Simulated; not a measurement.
**MgZnO2: computed properties**

Level of theory: DFT PBE, scalar-relativistic, plane waves, PAW.

Cutoff 420 eV; k points 12×12×12 on the computed 4-atom cell (Γ-centred); Gaussian smearing, width 0.02 eV; no spin polarisation.

The structure is relaxed at this level of theory with its symmetry kept. Whether it is the stable form of this composition wasn't checked.

```xyz
4
Lattice="1.5208 0.8781 4.9350 -1.5208 0.8781 4.9350 0.0000 -1.7561 4.9350" Properties=species:S:1:pos:R:3 pbc="T T T"
Mg    0.0000    0.0000    0.0000
Zn    0.0000    0.0000    7.4025
O     0.0000    0.0000    3.7393
O     0.0000    0.0000   11.0657
```

**Question.** Formation energy from the elements' standard states (uncorrected)?

**Answer.** -1.981 eV/atom.

**Question.** Kohn–Sham band gap?

**Answer.** 2.42 eV, indirect from T to Γ.

**Question.** Löwdin character of the top 1 eV of the valence band?

**Answer.** O 2p 84 %, Zn 3d 14 %.

**Question.** Löwdin character of the lowest 1 eV of the conduction band?

**Answer.** Zn 4s 30 %, O 2s 29 %, Mg 3s 23 %, O 2p 17 %.

**Question.** Electron masses at the edge by Cartesian direction of the standard setting (m_e; degenerate bands sorted by energy; no spin-orbit coupling)?

**Answer.** x: 0.26; y: 0.26; z: 0.25.

**Question.** Hole masses at the edge by Cartesian direction of the standard setting (m_e; degenerate bands sorted by energy; no spin-orbit coupling)?

**Answer.** x: 2.6, 0.43; y: 3.3, 0.44; z: 3.1, 3.1.

**Question.** Bulk modulus?

**Answer.** 157 GPa.

**Question.** Its pressure derivative?

**Answer.** 4.3.

**Question.** Electronic dielectric constant xx, yy, zz of the standard setting (independent particles)?

**Answer.** 4.2, 4.2, 4.3.

**Question.** Bader charges (e)?

**Answer.** Mg (1 in the cell) 1.72, Zn (1 in the cell) 1.24, O (2 in the cell) -1.48.

Timing: 15 of the runs behind this (inputs of 2 to 4 atoms) took 5.3 s to 2.6 min of wall time each (median 34 s), on 1 to 4 threads of Arm Neoverse V1 (where recorded). Of these: PBE cell relaxation, 14 s on 4 threads; PBE fixed-volume relaxation (7 runs), 33 to 36 s each on one thread; PBE single point, 47 s on one thread. The times give a sense of scale, and aren't a controlled comparison. Some hosts were shared, so the times are rough. The program was a development build.
